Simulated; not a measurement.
## FeCo$_{3}$: a faulty run and its cure

Intended: FeCo$_{3}$, r2SCAN, plane waves and PAW. The input:

```yaml
crystal:
  lattice:
    - [3.53570262, 0.0, 0.0]
    - [0.0, 3.53570262, 0.0]
    - [0.0, 0.0, 3.53570262]
  atoms:
    - { symbol: Fe, position: [0.0, 0.0, 0.0] }
    - { symbol: Co, position: [0.5, 0.5, 0.0] }
    - { symbol: Co, position: [0.5, 0.0, 0.5] }
    - { symbol: Co, position: [0.0, 0.5, 0.5] }
basis:
  ecutwfc: 500
kpoints:
  mp_grid: { grid: [12, 12, 12] }
hamiltonian:
  xc: r2scan
scf:
  occupations: { method: gaussian, width: 0.1 }
output:
  forces: true
  stress: true
  eigenvalues: true
```

Command:

```bash
dft run input.yaml --threads 1 --pin off --max-ram 2560MiB --backend cpu --events-out ev --progress --plain --runs-dir out
```

Output, shortened (HF is the Harris–Foulkes energy, dr2 the density residual in eV):

```text
Pseudopotential: Co, paw, valence charge 17, recommended cutoff 500 eV (meta_gga)
Crystal: 4 atoms, lattice volume = 44.201 Å³
Basis set: ecut = 500 eV, 1141 PW (Γ), exchange–correlation on 108×108×108 points (64 copies of the dense FFT grid, shifted against one another)
Bands: 41, of which v1, the nominal top of the filled ones, is band 34 counted from 1 (33 counted from 0)
Symmetry: 48 space group operations
Space group: Pm-3m (ITA 221), of the structure as read, at distance tolerance 3.5e-5 Å
k-points: 84 of 1728
PAW frozen core: Fe, regenerated for the run's functional (the file was generated under x = pbe(κ = 0.804, μ = 0.2195), c = pbe(β = 0.0667))
PAW frozen core: Co, regenerated for the run's functional (the file was generated under x = pbe(κ = 0.804, μ = 0.2195), c = pbe(β = 0.0667))
Initial density: superposition of atomic densities, corrected by the library's trained network
SCF iter   1: HF=-19877.786663 eV  Δρ=3.04e-2  dr2=3.65e-1  dr2_τ=8.95e-2
SCF iter   2: HF=-19878.257274 eV  Δρ=1.46e-1  dr2=9.27e0  dr2_τ=9.85e-2  recentre
SCF iter   3: HF=-19877.943918 eV  Δρ=1.96e-2  dr2=1.22e-1  dr2_τ=3.59e-3
SCF iter   4: HF=-19877.943694 eV  Δρ=6.15e-3  dr2=2.15e-3  dr2_τ=1.35e-3
   ...
SCF iter  10: HF=-19877.944136 eV  Δρ=8.37e-5  dr2=1.78e-6  dr2_τ=4.15e-8
SCF iter  11: HF=-19877.944156 eV  Δρ=3.63e-5  dr2=5.90e-7  dr2_τ=7.83e-9
SCF iter  12: F=-19877.944156 eV  HF=-19877.944156 eV  Δρ=1.42e-5  dr2=8.09e-8  dr2_τ=9.78e-10
SCF 1 converged in 12 iterations: F = -19877.944156 eV  dr2 = 8.09e-8
SCF converged after 12 iterations
Free energy (F): -19877.944156 eV
E sigma→0 (E₀):  -19877.922880 eV
Entropy (-TS):   -0.042552 eV (-10.638 meV/atom)
Fermi energy:    18.193308 eV
--- Forces (eV/Å), atoms counted from 1 ---
  atom   1  Fe    -0.00000000     0.00000000     0.00000000
  atom   2  Co     0.00000000     0.00000000    -0.00000000
  atom   3  Co     0.00000000    -0.00000000     0.00000000
  atom   4  Co     0.00000000    -0.00000000     0.00000000
--- Stress (GPa, compression-positive) ---
      -24.679585       0.000000       0.000000
       -0.000000     -24.679585       0.000000
        0.000000       0.000000     -24.679585
  P = ⅓ Tr σ = -24.6796 GPa (-246.796 kbar)
```

Task: The run converged, but its numbers aren't those of the intended crystal and state. Why?

Result: The fault is no spin polarisation on a magnet. Without spin the run can't find the magnetic state. The cure is spin polarisation with moments.

Mended input, as a difference:

```diff
 crystal:
   atoms:
-    - { symbol: Fe, position: [0.0, 0.0, 0.0] }
-    - { symbol: Co, position: [0.5, 0.5, 0.0] }
-    - { symbol: Co, position: [0.5, 0.0, 0.5] }
-    - { symbol: Co, position: [0.0, 0.5, 0.5] }
+    - { symbol: Fe, position: [0.0, 0.0, 0.0], spin: 3.22 }
+    - { symbol: Co, position: [0.5, 0.5, 0.0], spin: 2.09 }
+    - { symbol: Co, position: [0.5, 0.0, 0.5], spin: 2.09 }
+    - { symbol: Co, position: [0.0, 0.5, 0.5], spin: 2.09 }
+magnetization:
+  spin_polarized: true
```

With the mended input the run converges and gives site moments (μB) Fe +2.92, Co +1.90 (×3), no gap. The faulty run's energy lay 673 meV per atom higher.

The mended run took 2 min on 1 thread of Arm Neoverse V1, on a shared host, peak memory 0.7 GiB.